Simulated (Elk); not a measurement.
# CrNi: Fourier components of the all-electron density

```yaml
crystal:
  lattice:
    - [1.24449, 0.71851, 4.14780]
    - [-1.24449, 0.71851, 4.14780]
    - [0.00000, -1.43702, 4.14780]
  atoms:
    - { symbol: Cr, position: [0.00000, 0.00000, 0.00000] }
    - { symbol: Ni, position: [0.50000, 0.50000, 0.50000] }
```

Atoms are numbered in the order listed.

The cell is the one relaxed in the Materials Project (mp-1226232), not relaxed further here; entries there can be hypothetical.

Spin polarisation is left out, and whether a magnetic state lies lower isn't shown here.

The calculation used Elk 11.2.3 with local patches, DFT, PBE, all-electron APW+lo, Dirac cores, scalar-relativistic bands.

The runs use a Γ-centred 15×15×15 k mesh, Fermi–Dirac smearing of 0.0816 eV, R·Kmax = 8 on the mean sphere radius, lmax = 10, no spin polarisation; no run of a second program bears this one out, and levels, gaps and moments can depend on Elk's basis and start.

|F| is in electrons for the cell listed above (2 atoms), for atoms at rest (no thermal factor, no anomalous dispersion); h k l refer to that cell's reciprocal vectors, one member of each set of equal d and |F|.

(1) List the first reflections with d and |F|.

(2) What is F(000)?

Answers

(1) 
| h k l | count | d (Å) | sin θ/λ (1/Å) | F modulus (e) |
| --- | --- | --- | --- | --- |
| 1 1 1 | 2 | 4.1478 | 0.121 | 4.27 |
| 0 1 0 | 6 | 2.1239 | 0.235 | 4.18 |
| 2 2 2 | 2 | 2.0739 | 0.241 | 37.17 |
| 1 0 1 | 6 | 2.0368 | 0.245 | 36.76 |
| 1 2 1 | 6 | 1.7718 | 0.282 | 34.38 |
| 1 2 2 | 6 | 1.6293 | 0.307 | 3.77 |
| 3 3 3 | 2 | 1.3826 | 0.362 | 3.38 |
| 2 3 2 | 6 | 1.3714 | 0.365 | 3.47 |
| 2 3 3 | 6 | 1.2613 | 0.396 | 27.99 |
| 1 -1 0 | 6 | 1.2445 | 0.402 | 27.66 |
| 2 0 1 | 12 | 1.1920 | 0.419 | 3.17 |
| 4 3 3 | 6 | 1.0777 | 0.464 | 24.77 |

(2) The number of electrons in the cell, 52.

Run time: the Elk run behind this (2 atoms in its input) took 4.9 min of wall time on one thread of Arm Neoverse N1. Launch command: `OMP_NUM_THREADS=1 elk`. The host was shared with other jobs, which can slow a run.
